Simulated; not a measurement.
Crystal: CrBr2.

```
CELL_PARAMETERS angstrom
3.74467 -1.83106 0.00000
3.74467 1.83106 0.00000
-0.72685 0.00000 6.46595
ATOMIC_POSITIONS crystal
Br 0.35423 0.35423 0.76677
Br 0.64577 0.64577 0.23323
Cr 0.00000 0.00000 0.00000
```

The cell is a database's computed one.

Base run:

* Program: an electronic-structure code
* Functional: r2SCAN
* Potentials or basis: all-electron LAPW, scalar-relativistic
* Cutoff: 250 eV (chosen from the basis error)
* Basis error allowed: 0.002 eV/atom
* k mesh: 8 × 8 × 4
* Occupations: fermi-dirac, width 0.05 eV
* Spin: collinear spin, ferromagnetic start
* Starting moments: [0.0, 0.0, 3.0] μB

Its results: band gap on the k mesh 1.12 eV, indirect (least direct gap 1.30 eV); pressure -0.7 GPa; net moment 4.00 μB per cell; site moments Br -0.02; Cr +3.75 μB; largest force 0.101 eV/Å.

**Question.** The run is repeated on the same cell with these changes: functional from r2SCAN to LDA. What comes out?

**Answer.** Band gap on the k mesh 0.28 eV, indirect (least direct gap 0.50 eV); pressure -4.2 GPa; net moment 4.00 μB per cell; site moments Br -0.01; Cr +3.67 μB; largest force 0.579 eV/Å.

r2SCAN gives the wider gap, since meta-GGAs in the generalised Kohn-Sham scheme recover part of the derivative discontinuity.

A k mesh can miss the band edges.

Wall times with 3 atoms in the input: LDA band structure, 17 s; r2SCAN band structure, 24 s. They ran on 4 threads of Intel Xeon 6975P-C (Granite Rapids). Launch command: `dft run input.yaml --threads 4 --pin off --max-ram 12288MiB --backend cpu --events-out ev --progress --plain --runs-dir out`. This isn't a like-for-like benchmark. The hosts were shared with other jobs. The program was a development build.
